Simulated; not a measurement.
Crystal: Ti2O.

```
CELL_PARAMETERS angstrom
2.91940 0.00000 0.00000
-1.45970 2.52827 0.00000
0.00000 0.00000 4.71300
ATOMIC_POSITIONS crystal
Ti 0.33333 0.66667 0.72126
Ti 0.66667 0.33333 0.27874
O 0.00000 0.00000 0.00000
```

Base run:

| Item | Value |
| --- | --- |
| Program | unnamed code |
| Functional | BLYP |
| Potentials or basis | built-in PAW |
| Cutoff | 420 eV (not typed: the program's choice for these potentials) |
| k mesh | 10 × 10 × 6 |
| Occupations | fermi-dirac, width 0.05 eV |
| Spin | no spin polarisation |

Its results: band gap on the k mesh none (metal or under the smearing width); pressure 18.0 GPa; largest force 0.781 eV/Å.

Q: The run is repeated on the same cell with these changes: functional from BLYP to PBE. What comes out?

A: Band gap on the k mesh none (metal or under the smearing width); pressure 11.9 GPa; largest force 1.108 eV/Å.

PBE binds more tightly than BLYP, so the same cell stands under less pressure.

Caveats: semilocal functionals often make such compounds metallic where correlation or magnetic order opens a gap, which also shifts bond lengths; the PAW data sets come from PBE, with cores solved anew for the run's functional, which leaves a small shift of forces and pressure (some runs); forces of over 1 eV/Å show positions far from the minimum, so gaps and moduli don't describe the material at rest (some runs).

Wall times with 3 atoms in the input: PBE band structure, 0.95 s; BLYP band structure, 1.7 s. They ran on 2 threads of AMD EPYC 9R45 (Zen 5). Launch command: `dft run input.yaml --threads 2 --pin off --max-ram 5632MiB --backend cpu --events-out ev --progress --plain --runs-dir out`. Each time covers all that its run computed. The hosts were shared with other jobs. The program was a development build.
